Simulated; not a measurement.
Input of a run:

The input input.yaml:

```yaml
crystal:
  lattice:
    - [3.086, 0.0, 0.0]
    - [-1.543, 2.6725543961, 0.0]
    - [0.0, 0.0, 3.306]
  atoms:
    - { symbol: Nb, position: [0.0, 0.0, 0.0] }
    - { symbol: B, position: [0.6666666667, 0.3333333333, 0.5] }
    - { symbol: B, position: [0.3333333333, 0.6666666667, 0.5] }
hamiltonian:
  xc: r2scan
  pseudopotentials: { kind: paw_fr }
magnetization:
  noncollinear: true
  spin_orbit: true
kpoints:
  mp_grid: { grid: [10, 10, 8] }
  band_path:
    path:
      - [[0.0, 0.0, 0.0], [0.5, 0.0, 0.0], [0.3333333333, 0.3333333333, 0.0], [0.0, 0.0, 0.0], [0.0, 0.0, 0.5], [0.5, 0.0, 0.5], [0.3333333333, 0.3333333333, 0.5], [0.0, 0.0, 0.5]]
      - [[0.5, 0.0, 0.5], [0.5, 0.0, 0.0]]
      - [[0.3333333333, 0.3333333333, 0.0], [0.3333333333, 0.3333333333, 0.5]]
    npoints: 14
scf:
  occupations: { method: fermi_dirac, width: 0.05 }
  n_extra_bands: 7
output:
  forces: true
  stress: true
  eigenvalues: true
  fatbands: false
  write_density: true
  write_potential: true
  elf: true
  volumetric_format: npy
```

Potentials or basis: built-in PAW.

Run with:

```sh
$ dft run input.yaml --threads 2 --pin off --max-ram 5632MiB --backend cpu --events-out ev --progress --plain --runs-dir out
```

Problem. Estimate the band gap on the k mesh.

Solution. None (metal or under the smearing width).

Problem. What does it give for the pressure?

Solution. 4.8 GPa.

Stress tensor (GPa, compression positive):
```
4.90 0.00 0.00
0.00 4.90 0.00
0.00 0.00 4.55
```

Caveat: the PAW data sets come from PBE, with cores solved anew for the run's functional, which leaves a small shift of forces and pressure.

Time and hardware: the r2SCAN band structure with spin-orbit coupling behind this (3 atoms in its input) took 25 s (wall time) on 2 threads of Arm Neoverse V1, with a peak memory of 0.51 GiB. The host was shared with other jobs. The program was a development build.
